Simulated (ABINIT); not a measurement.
The system is HgS.

```xyz
2
Lattice="0.0000 2.9259 2.9259 2.9259 0.0000 2.9259 2.9259 2.9259 0.0000" Properties=species:S:1:pos:R:3 pbc="T T T"
Hg    0.0000    0.0000    0.0000
S     4.3888    4.3888    4.3888
```

Measurements of this composition are mostly on another form, of space group No. 152.

```yaml
Program: ABINIT 10.8.3 (patched build)
Task: single point
Functional: PBE
Potentials_or_basis: JTH PAW PBE v2.0
Cutoff: 544 eV
k_mesh: 8 × 8 × 8
Occupations: fermi-dirac, width 0.05 eV
Spin: no spin polarisation
```

On this cell: pressure 4.3 GPa; largest force zero by symmetry; band gap on the k mesh none (metal or under the smearing width).

The same run follows on a disturbed copy (atoms moved at random, drawn with an rms of 0.05 Å):

```
Hg S
1.0
     0.00000    2.92585    2.92585
     2.92585    0.00000    2.92585
     2.92585    2.92585    0.00000
Hg S
1 1
Direct
  0.00555 0.99934 0.99133
  0.74504 0.74647 0.76036
```

Problem. What does the disturbed cell give?

Solution. The energy (extrapolated to zero smearing) moves by +3.5 meV/atom; pressure 4.4 GPa; largest force 0.200 eV/Å; band gap on the k mesh none (metal or under the smearing width).

Forces in eV/Å, atoms in the order of the input:
```
Hg   0.150  0.056 -0.120
S   -0.150 -0.056  0.120
```

Stress tensor (GPa, compression positive):
```
 4.42 -0.70  0.37
-0.70  4.47  0.88
 0.37  0.88  4.45
```

Cost: of two timed runs behind this (PBE single point; inputs of 2 atoms), the shorter needed 37 s of wall time and the longer 5 min, on one thread of Intel Xeon at 2.7 GHz. Launch command: `abinit run.abi > log 2>&1`. The hosts were shared with other jobs.
